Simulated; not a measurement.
## LaGe2: convergence with k mesh

LaGe2:

```xyz
6
Lattice="-2.1605 2.1605 7.8405 2.1605 -2.1605 7.8405 2.1605 2.1605 -7.8405" Properties=species:S:1:pos:R:3 pbc="T T T"
La    0.0000    0.0000    7.8405
La    2.1605    0.0000    3.9203
Ge    0.0000    0.0000   14.3933
Ge    0.0000    2.1605    5.2081
Ge    0.0000    0.0000    1.2878
Ge    0.0000    2.1605    2.6325
```

The cell comes from a database or a generator and needn't be the stable form of this composition.

| Quantity | Value |
| --- | --- |
| Program | unnamed code |
| Task | convergence study |
| Functional | PBEsol |
| Potentials or basis | JTH PAW |
| Cutoff | 1080 eV (not typed: the program's choice for these potentials) |
| k mesh | 3 × 3 × 3 |
| Occupations | fermi-dirac, width 0.1 eV |
| Spin | no spin polarisation |

These are the settings of the first run; the series varies k mesh, with any setting tied to it.

Hardware: 2 threads of Arm Neoverse V2, on a shared host.

| k mesh | energy less the tightest run, at zero smearing (meV/atom) | pressure (GPa) | largest force (eV/Å) | SCF cycles | CPU time (s) | peak memory (GiB) |
| --- | --- | --- | --- | --- | --- | --- |
| 3 × 3 × 3 | -22.02 | -2.69 | 0.333 | 9 | 16 | 0.81 |
| 4 × 4 × 4 | -10.85 | -2.75 | 0.101 | 9 | 36 | 0.93 |
| 5 × 5 × 5 | -1.35 | -2.72 | 0.018 | 9 | 43 | 0.99 |
| 6 × 6 × 6 | -0.48 | -2.94 | 0.005 | 9 | 71 | 1.2 |
| 8 × 8 × 8 | -1.06 | -2.86 | 0.062 | 9 | 140 | 1.6 |
| 10 × 10 × 10 | 0.14 | -2.83 | 0.058 | 9 | 220 | 2.3 |
| 12 × 12 × 12 | -0.13 | -2.82 | 0.054 | 9 | 360 | 3.2 |
| 14 × 14 × 14 | 0.00 | -2.83 | 0.056 | 9 | 540 | 4.4 |

Against the tightest run, the energy stays within 1 meV/atom from 10 × 10 × 10 on; the pressure stays within 0.1 GPa from 8 × 8 × 8 on; the largest force stays within 0.005 eV/Å from 10 × 10 × 10 on. Meshes of other sizes hit other points, so gaps and Fermi surfaces needn't settle smoothly. The tightest run that finished is the yardstick and may itself not be fully converged.

The run has no spin-orbit coupling, so splittings on La are missing.
